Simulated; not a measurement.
# A point defect in AgI

These are results of an electronic-structure code, DFT PBE, scalar-relativistic, plane waves, PAW, not measurements. Settings: 420 eV cutoff, 2×2×2 k-mesh, shifted by half a step, Gaussian smearing of 0.01 eV, collinear spin in charge 0 alone.

Host crystal, relaxed:

```yaml
crystal:
  lattice:
    - [-2.34244, 2.34244, 3.31693]
    - [2.34244, -2.34244, 3.31693]
    - [2.34244, 2.34244, -3.31693]
  atoms:
    - { symbol: Ag, position: [0.25000, 0.75000, 0.50000] }
    - { symbol: I, position: [0.00000, 0.00000, 0.00000] }
```

Supercell of 32 atoms, rows in host cell vectors: -1 1 2; 3 1 2; -1 1 -2. Atoms relax at the host's cell, keeping the symmetry that the supercell leaves at the site. The cell is small, so energies carry finite-size errors of tenths of an eV. The host's Kohn–Sham gap is 1.34 eV. Atoms are taken from and returned to the elements' standard states. Charged cells are corrected for image charges with the computed static dielectric tensor (mean 7.5) and aligned with the host's potential at far atoms (alignment terms reach 0.33 eV; the program doubts the alignment in some charges, where it is up to 0.33 eV). No band-filling term is added, and the Fermi level counts from the host's valence band top.

Spin-orbit coupling is left out, which matters for the bands and energies of heavy elements.

The defect is an interstitial at (0.500, 0.500, 0.000) of the host cell.

| charge | E_f at the valence band top (eV) | over the neutral state (eV) | moment (μB) | largest move (Å) | atoms near the site |
| --- | --- | --- | --- | --- | --- |
| 0 | 1.72 | 0.00 | 1.00 | 0.36 | 4 Ag at 2.83 Å |
| -1 | 2.19 | 0.48 | 0.00 | 0.41 | 4 Ag at 2.82 Å |

Among the charges computed the stable one is 0 at the valence band top, changing to -1 at 0.48 eV. In charge 0 the cell has partly filled bands: a level of the defect may be part filled, the carrier may sit in the host's bands, or levels may cross between the k points, so transitions that involve it are doubtful. Other sites of the defect weren't tried.

Question: Which element is it? Judge by the nearest distance in charge 0 and covalent radii.
A. Be
B. Zr
C. B
D. Ga
E. I

Answer: E. The nearest neighbour is Ag at 2.83 Å, and the summed covalent radii with Ag are 2.29 Å for B, 2.41 Å for Be, 2.67 Å for Ga, 2.84 Å for I, 3.20 Å for Zr, so I fits best. Bonds can miss such sums by a tenth of an ångström or more.

Run times: 5 of the runs behind this took 4.6 s to 5.4 min of wall time each (median 19 s), on 1 to 4 threads (processor not recorded). For example: PBE single point (32 atoms), 19 s on 4 threads; PBE relaxation (2 runs, 33 atoms), 88 s to 5.4 min each on 4 threads. Each time covers all that its run computed. The program was a development build.
